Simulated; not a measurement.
This is a single-point calculation with the program on YN (P6_3/mmc) from a database structure; the level of theory is HSE06+SOC. The cell was relaxed beforehand with r2SCAN.

Input file:
```yaml
crystal:
  lattice:
    - [4.0190018205, 0.0, 0.0]
    - [-2.0095009103, 3.4805576744, 0.0]
    - [0.0, 0.0, 4.9039910622]
  atoms:
    - { symbol: "Y", position: [0.3333333333, 0.6666666667, 0.75] }
    - { symbol: "Y", position: [0.6666666667, 0.3333333333, 0.25] }
    - { symbol: "N", position: [0.3333333333, 0.6666666667, 0.25] }
    - { symbol: "N", position: [0.6666666667, 0.3333333333, 0.75] }
kpoints:
  mp_grid: { grid: [6, 6, 4] }
  band_path:
    path:
      - [0.0, 0.0, 0.0]
      - [0.5, 0.0, 0.0]
      - [0.3333333333, 0.3333333333, 0.0]
      - [0.0, 0.0, 0.5]
      - [0.5, 0.0, 0.5]
      - [0.3333333333, 0.3333333333, 0.5]
    npoints: 1
hamiltonian:
  xc: hse06
scf:
  occupations: { method: fixed }
  n_extra_bands: 10
magnetization:
  noncollinear: true
  spin_orbit: true
output:
  eigenvalues: true
```

Run as `dft run input.yaml --threads 2 --pin off --max-ram 2211MiB --backend cpu --events-out ev --progress --plain --runs-dir out`. Wall time 6 min on 2 threads of Arm Neoverse V1, on a shared host, load about 0.4 per core; peak host memory 1.8 GiB.

The log, with set-up remarks and timings taken out:
```
Pseudopotential: Y, paw_fr, valence charge 11, recommended cutoff 420 eV (normal)
Pseudopotential: N, paw_fr, valence charge 5, recommended cutoff 420 eV (normal)
Functional definition: HSE06
Crystal: 4 atoms, lattice volume = 68.599 Å³
Basis set: ecut = 420 eV, 1373 PW (Γ)
Bands: 42, of which v1, the nominal top of the filled ones, is band 32 counted from 1 (31 counted from 0)
Symmetry: 24 space group operations + 24 with time reversal
Magnetic group: BNS 194.264 (UNI 1494)
k-points: 21 of 144
Projection manifold: j_resolved (fully-relativistic pseudo-atomic orbitals)
Exchange kernel: α = 0.2500, screened, ω = 0.2079 Å⁻¹, Wigner–Seitz truncation, v(0) = 1046.1337 eV·Å³, q-mesh 6×6×4
preconditioner: auto → none  [insulator: Δε(μ)=1.789 eV  ℏωp=23.7 eV]
hybrid outer 1: dexx = +1.790e-2 eV, tail = 2.18e-5 eV
hybrid outer 2: dexx = +3.419e-7 eV, tail = 1.81e-7 eV, Δε = 1.20e-3 eV
Free energy (F): -8474.897517 eV
Fermi energy:    9.131721 eV
--- Band table (eV; the first three rows and the last of 21) ---
  k-point 0: bands = […, 6.9081, 6.9081, 6.9665, 6.9665, 7.6314, 7.6314, 9.1317, 9.1317, 11.9490, 11.9490, 13.3683, 13.3683, 13.4007, 13.4007, …]
  k-point 1: bands = […, 6.7550, 6.7550, 6.8087, 6.8087, 6.9435, 6.9435, 7.6424, 7.6424, 12.4416, 12.4416, 14.2257, 14.2257, 14.2619, 14.2619, …]
  k-point 2: bands = […, 6.5791, 6.5791, 6.5791, 6.5791, 6.6008, 6.6008, 6.6008, 6.6008, 13.5703, 13.5703, 13.5703, 13.5703, 16.0677, 16.0677, …]
  k-point 20: bands = […, 7.3424, 7.3424, 7.3558, 7.3558, 7.5735, 7.5735, 7.6889, 7.6889, 12.4909, 12.4909, 12.5317, 12.5317, 15.3532, 15.3532, …]
```

The rows of the band table are 0: (0, 0, 0) = Γ, 1: (0, 0, 1/4), 2: (0, 0, -1/2) = A, 20: (1/3, 1/3, -1/2) = H.

The file bands.tsv (bands near the Fermi energy, numbered from 0, rounded):
```tsv
# k_distance	band_22	band_23	band_24	band_25	band_26	band_27	band_28	band_29	band_30	band_31	band_32	band_33	band_34	band_35	band_36	band_37	band_38	band_39
# fermi_ev = 9.131721
# [0, 0, 0] at k_distance = 0.000000
# [0.5, 0, 0] at k_distance = 0.902612
# [0.3333333333, 0.3333333333, 0] at k_distance = 1.423735
# [0, 0, 0.5] at k_distance = 2.647120
# [0.5, 0, 0.5] at k_distance = 3.549732
# [0.3333333333, 0.3333333333, 0.5] at k_distance = 4.070855
# levels_relative_to = fermi_ev
0.000	-2.380	-2.380	-2.224	-2.224	-2.165	-2.165	-1.500	-1.500	0.000	0.000	2.817	2.817	4.237	4.237	4.269	4.269	6.347	6.347
0.903	-1.780	-1.780	-1.385	-1.385	-1.319	-1.319	-1.158	-1.158	-0.661	-0.661	3.127	3.127	3.697	3.697	3.938	3.938	6.600	6.600
1.424	-1.922	-1.922	-1.708	-1.708	-1.317	-1.317	-1.306	-1.306	-0.285	-0.285	1.690	1.690	2.574	2.574	5.829	5.829	6.784	6.784
2.647	-2.720	-2.720	-2.553	-2.553	-2.553	-2.553	-2.531	-2.531	-2.531	-2.531	4.439	4.439	4.439	4.439	6.936	6.936	6.936	6.936
3.550	-3.509	-3.509	-2.048	-2.048	-2.048	-2.048	-1.265	-1.265	-1.265	-1.265	4.379	4.379	4.379	4.379	6.151	6.151	6.151	6.151
4.071	-3.382	-3.382	-1.789	-1.789	-1.776	-1.776	-1.558	-1.558	-1.443	-1.443	3.359	3.359	3.400	3.400	6.221	6.221	6.259	6.259
```
In order the rows are Γ, M, K, A, L, H.

With HSE06+SOC the valence top lies at Γ and the conduction bottom at K, 1.69 eV higher; the smallest vertical gap, at K, is 1.97 eV.

Non-magnetic throughout; all numbers are computed.

The meshes of the hybrids are coarse, so their gaps aren't converged to the digits shown.
